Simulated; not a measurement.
Runs of the program on ZrS. Symmetry: Fm-3m, No. 225, cubic system. The conventional cell has a = 5.250 Å, b = 5.250 Å, c = 5.250 Å, α = 90.00°, β = 90.00°, γ = 90.00°. Zr (site symmetry m-3m) is surrounded by 6 S at 2.62 Å. S (site symmetry m-3m) is surrounded by 6 Zr at 2.62 Å.

```csv
task,level,cell,cutoff (eV),smearing,points for each segment of the path,gap on the mesh (eV),pressure (GPa),relaxed volume (Å³/atom)
band structure,PBEsol,as given,420,fermi-dirac 0.05 eV,14,none,(c),-
relaxation of cell and atoms,revPBE,relaxed,420,fermi-dirac 0.05 eV,-,none,0.0,18.11
band structure,revPBE,as given,420,fermi-dirac 0.05 eV,14,none,0.1,-
band structure,BLYP,as given,420,fermi-dirac 0.05 eV,14,none,5.4,-
band structure,RPBE,as given,420,fermi-dirac 0.05 eV,14,none,(d),-
relaxation of cell and atoms,RPBE,relaxed,420,fermi-dirac 0.05 eV,-,-,0.0,18.21
relaxation of cell and atoms,LDA,relaxed,420,fermi-dirac 0.05 eV,-,-,0.0,(a)
relaxation of cell and atoms,BLYP,relaxed,420,fermi-dirac 0.05 eV,-,-,0.0,18.88
single point,PBE,as given,420,gaussian 0.012 eV,-,none,-1.7,-
relaxation of cell and atoms,PBEsol,relaxed,420,fermi-dirac 0.05 eV,-,-,0.0,(b)
band structure,r2SCAN,as given,500,fermi-dirac 0.05 eV,14,none,-2.0,-
```

Alike in all rows: potentials or basis built-in PAW; no spin polarisation; k mesh 9 × 9 × 9.

Task: Fill in the values left out.

Result: (a) 16.91; (b) 17.23; (c) -6.5; (d) 0.8.

Caveats: the PAW data sets come from PBE, with cores solved anew for the run's functional, which leaves a small shift of forces and pressure (some runs); the plane-wave basis is chosen anew once the cell has moved, so the energies of steps on either side of that aren't comparable (some runs).

A k mesh can miss the band edges, and the runs leave out spin-orbit coupling on Zr.

A gap of «none» marks a metal or a gap under the smearing width.

Timing: 11 timed runs behind this (inputs of 2 atoms) took 1.1 to 4 s of wall time each (median 2.5 s), on 2 threads of Arm Neoverse V1. Of these: PBE single point, 1.1 s; PBEsol band structure, 1.6 s; RPBE band structure, 1.6 s; revPBE cell relaxation, 2.7 s; PBEsol cell relaxation, 3.4 s; r2SCAN band structure, 4 s. Launch command: `dft run input.yaml --threads 2 --pin off --max-ram 5632MiB --backend cpu --events-out ev --progress --plain --runs-dir out`. The times give a sense of scale, and aren't a controlled comparison. The hosts were shared, and the program was a development build.
